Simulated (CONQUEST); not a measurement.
**KCl (Sylvite): single point with PBEsol**

**The experiment to reproduce.**

A printed reference work, monograph reports, for a bulk crystal of KCl: band gap 8.68 eV.

KCl (Sylvite):

```
CELL_PARAMETERS angstrom
4.44978 0.00000 0.00000
0.00000 4.44978 0.00000
0.00000 0.00000 6.29294
ATOMIC_POSITIONS crystal
K 0.00000 0.00000 0.00000
K 0.50000 0.50000 0.50000
Cl 0.00000 0.00000 0.50000
Cl 0.50000 0.50000 0.00000
```

```
Program             : CONQUEST 1.3
Task                : single point
Functional          : PBEsol
Potentials or basis : PseudoDojo NC PBEsol, DZP, grid cutoff 120 Ha
k mesh              : 6 × 6 × 4
Occupations         : fermi-dirac, width 0.05 eV
Spin                : no spin polarisation
```

* Pressure: -0.4 GPa
* Band gap on the k mesh: 5.09 eV
* Mulliken charges: K +0.42; Cl -0.42 e

Levels at points of the mesh, in eV from the valence-band top:
| k point | band 12 | band 13 | band 14 | band 15 | band 16 | band 17 | band 18 | band 19 | band 20 | band 21 |
| --- | --- | --- | --- | --- | --- | --- | --- | --- | --- | --- |
| (0.00, 0.00, 0.00) | -0.23 | -0.23 | 0.00 | 0.00 | 0.00 | 5.09 | 6.38 | 8.42 | 8.43 | 8.43 |
| (0.00, 0.00, 0.50) | -0.66 | -0.13 | -0.13 | -0.13 | -0.13 | 6.60 | 6.60 | 7.10 | 7.10 | 9.64 |

It took 83 s on 1 thread of Intel(R) Xeon(R) Platinum 8488C (Sapphire Rapids), with other jobs on the host, peak memory 1.3 GiB.

Measured gap of KCl: 8.68 eV (a printed reference work, monograph). This calculation gives 5.09 eV (-3.59 eV). The value is that of PBEsol in an atomic basis (PseudoDojo NC PBEsol, DZP, grid cutoff 120 Ha), whose error adds to the functional's, on a finite k mesh, which can miss the band edges, without temperature or zero-point motion. Semilocal functionals fall short of measured gaps as a rule.

Caveat: Mulliken charges move with the basis; the box holds several primitive cells, so bands are folded and the points are those of the box's own zone; the basis of atomic orbitals isn't converged, which shifts pressures, moduli and gaps; the run breaks the cell's symmetry a little.
